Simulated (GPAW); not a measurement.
The system is Si.

```xyz
2
Lattice="0.0000 2.7219 2.7219 2.7219 0.0000 2.7219 2.7219 2.7219 0.0000" Properties=species:S:1:pos:R:3 pbc="T T T"
Si    2.7219    2.7219    2.7219
Si    4.0828    4.0828    4.0828
```

| Property | Result |
| --- | --- |
| Program | GPAW 26.7.0 |
| Task | relaxation of cell and atoms |
| Functional | RPBE |
| Potentials or basis | the program's PAW data sets (release 1.2.1) made for this functional |
| Cutoff | 600 eV |
| Basis | pw |
| k mesh | 8 × 8 × 8 |
| Occupations | fermi-dirac, width 0.05 eV |
| Spin | no spin polarisation |

At the start: pressure 3.2 GPa; volume 20.16 Å³/atom.

How do energy, volume and symmetry change on relaxing?

Over 3 steps the energy falls by 7.0 meV/atom and the volume is 20.86 Å³/atom (+3.5 %); space group Fd-3m (No. 227, to 0.05 Å).

Step by step:
```csv
step,energy change (eV),largest force (eV/Å),pressure (GPa),volume (Å³)
1,0.0000,0.0000,3.22,40.33
2,-0.0061,0.0000,2.38,40.68
3,-0.0141,0.0000,0.09,41.73
```

Final structure:
```yaml
crystal:
  lattice:
    - [0.00000, 2.75295, 2.75295]
    - [2.75295, 0.00000, 2.75295]
    - [2.75295, 2.75295, 0.00000]
  atoms:
    - { symbol: Si, position: [0.50000, 0.50000, 0.50000] }
    - { symbol: Si, position: [0.75000, 0.75000, 0.75000] }
```

Caveat: the real-space grid changes only in steps as the cell moves.

Timing: the RPBE cell relaxation behind this (2 atoms in its input) took 26 s of wall time on one thread of Arm Neoverse V1. The host was shared with other jobs.
